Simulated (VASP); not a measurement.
Runs of VASP 6.6.1 on ZrN. Symmetry: P6_3/mmc, No. 194, hexagonal system. Conventional cell: a = 3.187 Å, b = 3.187 Å, c = 5.490 Å, α = 90.00°, β = 90.00°, γ = 120.00°. Around Zr (site symmetry -6m2) lie 6 N at 2.30 Å. N (site symmetry -3m) is surrounded by 6 Zr at 2.30 Å. The cell comes from a database or a generator and needn't be the stable form of this composition.

| task | potentials or basis | cell | k mesh | cutoff (eV) | smearing | mesh quality | gap on the mesh (eV) | pressure (GPa) |
| --- | --- | --- | --- | --- | --- | --- | --- | --- |
| single point | VASP PAW PBE potentials, release 64 (Zr_sv_GW, N_GW) | as given | 5 × 5 × 3 | 500 | gaussian 0.02 eV | coarse | none | -0.4 |
| single point | VASP PAW PBE potentials, release 64 (Zr_sv_GW, N_GW) | as given | 4 × 4 × 2 | 500 | gaussian 0.02 eV | coarse | none | 0.5 |
| single point | VASP PAW PBE potentials, release 64 (Zr_sv, N) | atoms moved at random, drawn with an rms of 0.05 Å | 10 × 10 × 5 | 520 | fermi-dirac 0.05 eV | not flagged | none | 1.6 |
| single point | VASP PAW PBE potentials, release 64 (Zr_sv, N) | as given | 10 × 10 × 5 | 520 | fermi-dirac 0.05 eV | not flagged | none | (a) |

Alike in all rows: level PBE; no spin polarisation.

Question: Estimate the missing entries.

Answer: (a) 1.2.

Caveats: some runs use coarse meshes; the cutoff is under 1.25 times the usual one of these potentials, so pressure, stress and relaxed cells hold a basis-set (Pulay) error (some runs).

A k mesh can miss the band edges, and the runs leave out spin-orbit coupling on Zr.

A gap of «none» marks a metal or a gap under the smearing width.

Time and hardware: 4 timed runs behind this (PBE single point; inputs of 4 atoms) took 13 s to 9.3 min of wall time each, on one MPI rank of various AMD EPYC and Intel Xeon processors. Launch command: `mpirun -np 1 vasp_std > vasp.out`. The hosts were shared with other jobs, which can slow a run.
